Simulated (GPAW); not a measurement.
A calculation with GPAW 26.7.0 of MnAu (cli, structure from a POSCAR):

Contents of POSCAR:

```
MnAu
1.0
    3.2077580700      0.0000000000      0.0000000000
    0.0000000000      3.2077580700      0.0000000000
    0.0000000000      0.0000000000      3.2077580700
Au Mn
1 1
Direct
    0.0000000000      0.0000000000      0.0000000000
    0.5000000000      0.5000000000      0.5000000000
```

Potentials or basis: GPAW PAW data sets (gpaw-data 1.2.1), pw.

Command:

```bash
$ OMP_NUM_THREADS=1 gpaw run POSCAR -p 'mode=PW(600),xc=PBE,kpts={size:(8,8,8),gamma:True},occupations={name:fermi-dirac,width:0.05},nbands=26,convergence={density:1e-05,energy:1e-05},maxiter=150,txt=gpaw.txt' --properties efsMm -w gs.gpw --modify 'atoms.set_initial_magnetic_moments([0.0, 4.0])'
```

The cell comes from a database or a generator and needn't be the stable form of this composition.

Q: Write the same calculation in another form: ASE script, structure typed inline.

A: As run:

File run.py:

```python
from ase import Atoms
from ase.dft.bandgap import bandgap
from ase.io import write
from ase.units import Bohr, GPa
from gpaw import GPAW, PW
from gpaw.elf import elf_from_dft_calculation

atoms = Atoms(['Au', 'Mn'],
              cell=[[3.20775807, 0.0, 0.0],
                    [0.0, 3.20775807, 0.0],
                    [0.0, 0.0, 3.20775807]],
              scaled_positions=[[0.0, 0.0, 0.0],
                                [0.5, 0.5, 0.5]],
              pbc=True)
atoms.set_initial_magnetic_moments([0.0, 4.0])

calc = GPAW(mode=PW(600),
            xc='PBE',
            kpts={'size': (8, 8, 8), 'gamma': True},
            occupations={'name': 'fermi-dirac', 'width': 0.05},
            nbands=26,
            convergence={'density': 1e-05, 'energy': 1e-05},
            maxiter=150,
            txt='gpaw.txt')
atoms.calc = calc
energy = atoms.get_potential_energy()
forces = atoms.get_forces()
stress = atoms.get_stress()
calc.write('gs.gpw')
write('result.traj', atoms)
print(f'Energy: {energy:.6f} eV')
print('Forces (eV/A):')
print(forces.round(4))
print('Stress (GPa):', (stress / GPa).round(3))
print('Moments:', calc.get_magnetic_moments().round(3))
print('Fermi level:', round(calc.get_fermi_level(), 4), 'eV')
print(f'Gap: {bandgap(calc)[0]:.4f} eV, direct: {bandgap(calc, direct=True)[0]:.4f} eV')

# fields on the real-space grid
write('density.cube', atoms, data=calc.get_pseudo_density() * Bohr**3)
write('potential.cube', atoms, data=calc.get_electrostatic_potential())
write('spin.cube', atoms, data=(calc.get_pseudo_density(spin=0) - calc.get_pseudo_density(spin=1)) * Bohr**3)
write('elf.cube', atoms, data=elf_from_dft_calculation(calc).data)
```

Potentials or basis: GPAW PAW data sets (gpaw-data 1.2.1), pw.

The run is started by

```console
$ OMP_NUM_THREADS=1 python run.py
```

Both were run:

|  | cli, structure from a POSCAR | ASE script, structure typed inline |
| --- | --- | --- |
| Pressure | 1.1 GPa | 1.1 GPa |
| Band gap on the k mesh | none (metal or under the smearing width) | none (metal or under the smearing width) |
| Net moment | 4.02 μB per cell | 4.02 μB per cell |
| Site moments | Au +0.06; Mn +3.76 μB | Au +0.06; Mn +3.76 μB |

Keys that steer only the numerical path or the files written may differ.

Caveat: with these Cu and Au data sets, volumes or pressures lay over 1.5 % or 2 GPa off other programs in two to four cells of ten.

Cost: of two timed runs behind this (PBE single point; inputs of 2 atoms), the shorter took 35 s of wall time and the longer 40 s, on one thread of AMD EPYC 7R43 (Zen 3). The hosts were shared, so the times are rough.
